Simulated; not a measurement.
Input of a run:

The input input.yaml:

```yaml
crystal:
  lattice:
    - [-2.12755, 2.12755, 4.8922]
    - [2.12755, -2.12755, 4.8922]
    - [2.12755, 2.12755, -4.8922]
  atoms:
    - { symbol: Th, position: [0.0, 0.0, 0.0] }
    - { symbol: Pt, position: [0.25, 0.75, 0.5] }
    - { symbol: Pt, position: [0.75, 0.25, 0.5] }
    - { symbol: Si, position: [0.625, 0.625, 0.0] }
    - { symbol: Si, position: [0.375, 0.375, 0.0] }
hamiltonian:
  xc: r2scanh
  pseudopotentials: { kind: paw, core: large }
  dispersion: d3bj
kpoints:
  mp_grid: { grid: [6, 6, 6] }
scf:
  occupations: { method: fermi_dirac, width: 0.01 }
  initial_density: { chi_scale: 0.0 }
output:
  forces: true
  stress: true
  eigenvalues: true
basis:
  ecutrho_ratio: 6
```

Potentials or basis: built-in PAW.

Launch:

```sh
$ dft run input.yaml --threads 2 --pin off --max-ram 5120MiB --backend cpu --events-out ev --progress --plain --runs-dir out
```

(1) What does it give for the pressure?

(2) What does it give for the largest force?

Answers

(1) -0.2 GPa.

(2) 0.647 eV/Å.

Caveat: the magnetic or orbital state may not be the lowest; spin-orbit coupling is left out, which moves the levels of the heavy elements; the cell's inner coordinates are idealised or old, which leaves forces on the atoms; pairwise dispersion overbinds metals, which lowers pressure and volume; the PAW data sets come from PBE, with cores solved anew for the run's functional, which leaves a small shift of forces and pressure; the dispersion damping was fitted for another functional or another form of the correction; the thresholds are loose for stress.

Timing: the r2SCANh+D3(BJ) single point behind this (5 atoms in its input) took 4.6 min of wall time on 2 threads of Arm Neoverse V2, with a peak memory of 4.1 GiB. The host was shared, and the program was a development build.
